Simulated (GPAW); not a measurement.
This GPAW 26.7.0 run on VO2 needs a look.

The input run.py:

```python
import json
import numpy as np
from ase import Atoms
from ase.calculators.mixing import SumCalculator
from ase.constraints import FixSymmetry
from ase.filters import FrechetCellFilter
from ase.io import read, write
from ase.optimize import BFGS
from dftd3.ase import DFTD3
from phonopy import Phonopy
from phonopy.structure.atoms import PhonopyAtoms
from gpaw import GPAW, PW, setup_paths

setup_paths.insert(0, '.')

atoms = read('POSCAR')
atoms.set_initial_magnetic_moments([2.0, 0.0, 0.0])

calc = GPAW(mode=PW(680),
            xc='PBEsol',
            kpts={'size': (1, 1, 1), 'gamma': True},
            occupations={'name': 'fermi-dirac', 'width': 0.05},
            nbands=25,
            convergence={'density': 1e-06, 'eigenstates': 1e-09},
            maxiter=80,
            txt='gpaw.txt')
atoms.calc = SumCalculator([calc, DFTD3(method='pbesol', damping='d3zero')])
atoms.set_constraint(FixSymmetry(atoms))
BFGS(FrechetCellFilter(atoms), trajectory='relax.traj', logfile='-').run(fmax=0.005, steps=40)
atoms.set_constraint()
energy = atoms.get_potential_energy()
forces = atoms.get_forces()
stress = atoms.get_stress()
calc.write('gs.gpw')
write('result.traj', atoms)
print('Cell:', atoms.cell.cellpar().round(4))
print(atoms.get_scaled_positions().round(5))

def force_constants(scale):
    unit = PhonopyAtoms(symbols=atoms.get_chemical_symbols(), cell=atoms.cell[:] * scale**(1 / 3),
                        scaled_positions=atoms.get_scaled_positions(),
                        magnetic_moments=atoms.get_initial_magnetic_moments())
    ph = Phonopy(unit, supercell_matrix=np.diag([1, 1, 1]), primitive_matrix=np.eye(3), symprec=1e-4)
    ph.generate_displacements(distance=0.01)
    forces = []
    for i, sc in enumerate(ph.supercells_with_displacements):
        a = Atoms(sc.symbols, cell=sc.cell, scaled_positions=sc.scaled_positions, pbc=True,
                  magmoms=sc.magnetic_moments)
        c = GPAW(mode=PW(680),
                 xc='PBEsol',
                 kpts={'size': (1, 1, 1), 'gamma': True},
                 occupations={'name': 'fermi-dirac', 'width': 0.05},
                 nbands=25,
                 convergence={'density': 1e-06, 'eigenstates': 1e-09},
                 maxiter=80,
                 txt=f'disp-{scale:.3f}-{i:02d}.txt')
        a.calc = SumCalculator([c, DFTD3(method='pbesol', damping='d3zero')])
        f = a.get_forces()
        forces.append(f - f.mean(axis=0))
        print(f'displacement {i}: drift', f.mean(axis=0).round(5), flush=True)
    ph.forces = forces
    ph.produce_force_constants()
    ph.symmetrize_force_constants()
    return ph

qpoints = [[0.0, 0.0, 0.0]]
results = {}
for scale in [1.0]:
    ph = force_constants(scale)
    ph.run_qpoints(qpoints)
    nu = ph.qpoints.frequencies * 33.35641  # THz to cm^-1
    results[f'{scale:.3f}'] = nu.tolist()
    for qp, f in zip(qpoints, nu):
        print(scale, np.round(qp, 4), f.round(2))
json.dump(results, open('phonons.json', 'w'))
```

POSCAR

```
VO2
1.0
    2.5120750000     -1.5335970000      0.0000000000
    2.5120750000      1.5335970000      0.0000000000
   -1.5529080000      0.0000000000      4.8032290000
V O
1 2
Direct
    0.0000000000      0.0000000000      0.0000000000
    0.2616710000      0.2616710000      0.7989200000
    0.7383290000      0.7383290000      0.2010800000
```

Potentials or basis: PAW data sets generated in the run's folder for this functional, pw.

Command:

```bash
$ gpaw-setup -f PBEsol O V
$ OMP_NUM_THREADS=1 python run.py
```

gpaw.txt:

```text
__  _  _
 | _ |_)|_||  |
 |__||  | ||/\| - 26.7.0

Input parameters:
  mode=PW(ecut=680.0),
  convergence={'density': 1e-06, 'eigenstates': 1e-09},
  kpts=MonkhorstPack(size=(1, 1, 1), gamma=True),
  maxiter=80,
  nbands=25,
  occupations=Occupations(name='fermi-dirac', width=0.05),
  xc=XC(name='PBEsol')

Diagonalizing LCAO Hamiltonian
Converting LCAO to pw mode

       O

               O
       V

Atoms  # Å, Bohr magnetons
[... 1430 lines left out ...]
|iter:   5| |  -25.567189c| -5.96 | -3.36 |  +1.0000|
|iter:   6| |  -25.567299c| -6.88 | -3.60 |  +1.0000|
|iter:   7| |  -25.567314c| -7.44 | -4.07 |  +1.0000|
|iter:   8| |  -25.567314c| -8.97 | -4.88 |  +1.0000|
|iter:   9| |  -25.567314c| -9.15c| -5.13 |  +1.0000|
|iter:  10| |  -25.567314c|-10.01c| -5.46 |  +1.0000|
|iter:  11| |  -25.567314c| -9.32c| -5.60 |  +1.0000|
|iter:  12| |  -25.567314c|-10.31c| -6.41c|  +1.0000|

Converged in 12 steps
Energy contributions relative to reference atoms: (reference = -29860.672414)
[... 74 lines left out ...]
Atoms  # Å, Bohr magnetons
|   | symbol |        x |         y |        z |    initial magnetic moments |
|---|--------|----------|-----------|----------|-----------------------------|
| 0 |      V | 0.000000 |  0.000000 | 0.000000 | ( 0.0000,  0.0000,  0.9912) |
| 1 |      O | 0.406779 | -0.000000 | 4.688685 | ( 0.0000,  0.0000, -0.0310) |
| 2 |      O | 3.466755 | -0.000000 | 0.856600 | ( 0.0000,  0.0000, -0.0310) |

Unit cell  # Å
| periodic |         x |         y |        z |  lengths |    angles |
|----------|-----------|-----------|----------|----------|-----------|
|      yes |  2.626148 | -1.536340 | 0.146515 | 3.046056 | 99.926249 |
|      yes |  2.626148 |  1.536340 | 0.146515 | 3.046056 | 99.926249 |
|      yes | -1.378761 | -0.000000 | 5.252254 | 5.430208 | 60.579113 |

Number of symmetries: 4
Symmetry operations  # r_c * U_cc + t_c -> r_c
|   | kind |            matrix            |
|---|------|------------------------------|
| 0 |  E   |  1, 0, 0,  0, 1, 0,  0, 0, 1 |
| 1 |  σ   |  0, 1, 0,  1, 0, 0,  0, 0, 1 |
| 2 |  C2  |  0,-1, 0, -1, 0, 0,  0, 0,-1 |
| 3 |  i   | -1, 0, 0,  0,-1, 0,  0, 0,-1 |
[... 201 lines left out ...]
Forces  # eV/Ang
|        x |        y |        z |
|----------|----------|----------|
|  0.00000 |  0.00000 |  0.00000 |  # V    0
|  0.00791 |  0.00000 | -0.09494 |  # O    1
| -0.00791 | -0.00000 |  0.09494 |  # O    2
```

On the terminal:

```text
Step          Energy          fmax
BFGS:    0      -23.412735        6.458050
BFGS:    1      -24.561923        4.570536
BFGS:    2      -25.514566        1.987575
BFGS:    3      -25.581841        1.325146
BFGS:    4      -25.640175        0.542476
BFGS:    5      -25.662575        0.234451
[... 33 lines left out ...]
BFGS:   39      -25.782475        0.010455
BFGS:   40      -25.750879        0.431590
Cell: [ 3.0461  3.0461  5.4302 99.9262 99.9262 60.5791]
[[0.      0.      0.     ]
 [0.30729 0.30729 0.87556]
 [0.69271 0.69271 0.12444]]
displacement 0: drift [-0. -0.  0.]
displacement 1: drift [-0. -0. -0.]
```

**Question.** Diagnose the run.

**Answer.** The run was cut off at its time limit. The input holds a flaw that was put in on purpose: one k point for a small cell (kpts = {"size": [1, 1, 1], "gamma": true}).

Timing: the PBEsol+D3 phonon run behind this was stopped at its time limit after 3.3 min of wall time on one thread of Arm Neoverse V1. The host was shared, so the time is rough.
